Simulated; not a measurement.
LiTi2P3O12: field gradients at two levels of theory

Cell: a computed structure from the Materials Project (it need not be an observed phase), taken as it stands.

```cif
data_structure
_symmetry_space_group_name_H-M 'P 1'
_symmetry_Int_Tables_number 1
_cell_length_a 8.6608
_cell_length_b 8.6608
_cell_length_c 8.6547
_cell_angle_alpha 119.964
_cell_angle_beta 119.964
_cell_angle_gamma 60.439
_cell_volume 460.80
loop_
_atom_site_label
_atom_site_type_symbol
_atom_site_fract_x
_atom_site_fract_y
_atom_site_fract_z
_atom_site_occupancy
Li1 Li 0.80824 0.68394 0.68932 1
Li2 Li 0.31606 0.19176 0.31068 1
Ti3 Ti 0.35927 0.86466 0.83951 1
Ti4 Ti 0.85993 0.36157 0.33314 1
Ti5 Ti 0.13534 0.64073 0.16049 1
Ti6 Ti 0.63843 0.14007 0.66686 1
P7 P 0.52839 0.47161 0.50000 1
P8 P 0.03329 0.25743 0.00216 1
P9 P 0.74257 0.96671 0.99784 1
P10 P 0.24365 0.03752 0.49925 1
P11 P 0.96248 0.75635 0.50075 1
P12 P 0.46584 0.53416 0.00000 1
O13 O 0.99960 0.70129 0.32205 1
O14 O 0.12811 0.80451 0.68174 1
O15 O 0.19550 0.87189 0.31826 1
O16 O 0.49766 0.63655 0.68005 1
O17 O 0.54393 0.28373 0.49756 1
O18 O 0.36345 0.50234 0.31995 1
O19 O 0.29871 0.00040 0.67795 1
O20 O 0.57653 0.95158 0.00359 1
O21 O 0.71627 0.45606 0.50245 1
O22 O 0.22322 0.09274 0.00807 1
O23 O 0.04842 0.42347 0.99641 1
O24 O 0.90726 0.77678 0.99193 1
O25 O 0.07475 0.22207 0.49282 1
O26 O 0.93355 0.59449 0.50545 1
O27 O 0.77792 0.92525 0.50718 1
O28 O 0.28034 0.55716 0.00614 1
O29 O 0.40551 0.06645 0.49455 1
O30 O 0.69371 0.98276 0.80582 1
O31 O 0.63495 0.49753 0.17686 1
O32 O 0.44284 0.71966 0.99386 1
O33 O 0.50247 0.36505 0.82314 1
O34 O 0.79776 0.13347 0.16845 1
O35 O 0.86653 0.20224 0.83154 1
O36 O 0.01724 0.30629 0.19418 1
```

Atom numbers follow the list; atoms alike are taken as one site, whose name carries the number of the first.

First run. Method: Kohn–Sham DFT, PBE, plane waves and PAW, scalar-relativistic, 420 eV cutoff, Γ-centred 3×3×3 k-points, Fermi–Dirac smearing 0.02 eV.

```tsv
site	atom	V_zz (10²¹ V/m²)	η
Li	1	0.13	0.92
Ti3	3	1.70	0.58
Ti4	4	-3.05	0.59
P8	8	1.15	0.94
P10	10	-1.01	0.51
P12	12	0.91	0.60
O14	14	9.75	0.04
O16	16	10.00	0.09
O20	20	9.33	0.18
O22	22	9.19	0.37
O25	25	9.32	0.11
O26	26	9.50	0.30
O28	28	9.53	0.15
O31	31	9.67	0.05
```

Second run. The same atoms and settings, except that the functional is r2SCAN and the cutoff is 500 eV.

(1) What does the second run give?

Answers

(1) 

| site | atom | V_zz | η | change of V_zz |
| --- | --- | --- | --- | --- |
| Li | 1 | 0.12 | 0.87 | -0.01 |
| Ti3 | 3 | 1.69 | 0.58 | -0.01 |
| Ti4 | 4 | -3.02 | 0.61 | +0.03 |
| P8 | 8 | 1.21 | 0.88 | +0.06 |
| P10 | 10 | -1.08 | 0.53 | -0.07 |
| P12 | 12 | 0.91 | 0.64 | 0.00 |
| O14 | 14 | 9.98 | 0.04 | +0.23 |
| O16 | 16 | 10.20 | 0.09 | +0.20 |
| O20 | 20 | 9.56 | 0.19 | +0.23 |
| O22 | 22 | 9.43 | 0.38 | +0.24 |
| O25 | 25 | 9.58 | 0.11 | +0.26 |
| O26 | 26 | 9.72 | 0.30 | +0.22 |
| O28 | 28 | 9.79 | 0.16 | +0.26 |
| O31 | 31 | 9.89 | 0.05 | +0.22 |

The largest change of V_zz is on O25, from 9.32 to 9.58. In per cent, |V_zz| changes by -1 on Ti, 0 to +7 on P, +2 to +3 on O (all sites that start above 0.5). On P7 (not in the table) V_xx and V_yy change places (or their axes turn by over 50°), so the two values of η hide a larger change. The table leaves out 5 of the 19 sites, with |V_zz| up to 10.34; their tensors move by 0.23 at most along any direction. The statements above cover all sites.

With these PAW files V_zz is typically within 2 to 3 % of all-electron values, but misses above 10 % occur on Li.
For the second run: At this cell the principal stresses reach 5 GPa in size with r2SCAN, which can matter for small gradients. The largest force is 0.5 eV/Å, so the atoms aren't at the calculated equilibrium and relaxing them would move these values.

Cost: of two timed runs behind this (inputs of 36 atoms), the shorter needed 1.7 min of wall time and the longer 2.9 min, on one thread of Intel Xeon Platinum 8375C (Ice Lake). Launch command: `dft run input.yaml --threads 1 --pin off --max-ram 2560MiB --backend cpu --events-out ev --progress --plain --runs-dir out`. The hosts were shared with other jobs. The program was a development build.
